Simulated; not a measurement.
Density of states of BrCl (Cmcm, a = 6.708 Å, b = 4.783 Å, c = 7.716 Å, α = 90.00°, β = 90.00°, γ = 90.00°), in states per eV and primitive cell, averaged over bins of 0.5 eV. Computed with DFT r2SCAN, scalar-relativistic, plane waves, PAW.

Settings: cutoff 500 eV, Γ-centred mesh 8×8×4 on the computed 4-atom cell, Gaussian smearing of 0.02 eV; no spin polarisation.

The cell is relaxed at this level. The states (both spins) are summed by tetrahedra on a 12×12×6 mesh at the self-consistent density. Energies are bin centres; the table starts no lower than −8 eV and ends at 6 eV, or lower where the solved bands end.

The gap is 2.02 eV at this level, with the zero inside it.

```csv
E − E_F (eV),total,Cl 3p,Br 4p,Br 4s,Cl 3s
-7.00,2.21,1.16,1.01,0.00,0.02
-6.50,1.84,1.01,0.75,0.01,0.05
-6.00,3.06,1.78,1.12,0.01,0.14
-5.50,0.89,0.53,0.30,0.00,0.05
-5.00,0.27,0.15,0.12,0.00,0.00
-4.50,2.20,1.24,0.92,0.02,0.01
-4.00,3.97,2.45,1.41,0.08,0.01
-3.50,7.52,5.58,1.65,0.23,0.01
-3.00,2.26,1.82,0.35,0.07,0.00
-2.50,3.24,0.60,2.57,0.03,0.01
-2.00,6.89,1.50,5.28,0.05,0.01
-1.50,5.03,1.79,3.20,0.03,0.00
-1.00,0.62,0.27,0.35,0.00,0.00
-0.50,0.00,0.00,0.00,0.00,0.00
0.00,0.00,0.00,0.00,0.00,0.00
0.50,0.00,0.00,0.00,0.00,0.00
1.00,2.55,1.00,1.39,0.00,0.11
1.50,3.19,1.35,1.67,0.01,0.08
2.00,2.25,1.04,1.14,0.00,0.01
2.50,0.00,0.00,0.00,0.00,0.00
3.00,0.00,0.00,0.00,0.00,0.00
3.50,0.00,0.00,0.00,0.00,0.00
4.00,0.00,0.00,0.00,0.00,0.00
4.50,0.00,0.00,0.00,0.00,0.00
5.00,0.00,0.00,0.00,0.00,0.00
5.50,0.04,0.00,0.00,0.00,0.00
```

The columns after the total are the Löwdin projections on the occupied valence shells of the potentials. The rest of the total lies in shells that are empty in the free atom, which aren't projected, and between the atoms.

The cell holds chains, and where no dispersion correction was added their binding is poorly described.

Whether BrCl exists in this form wasn't checked.

Cost: 1 run of about 1.6 core-minutes, on Arm Neoverse V2 (shared hosts).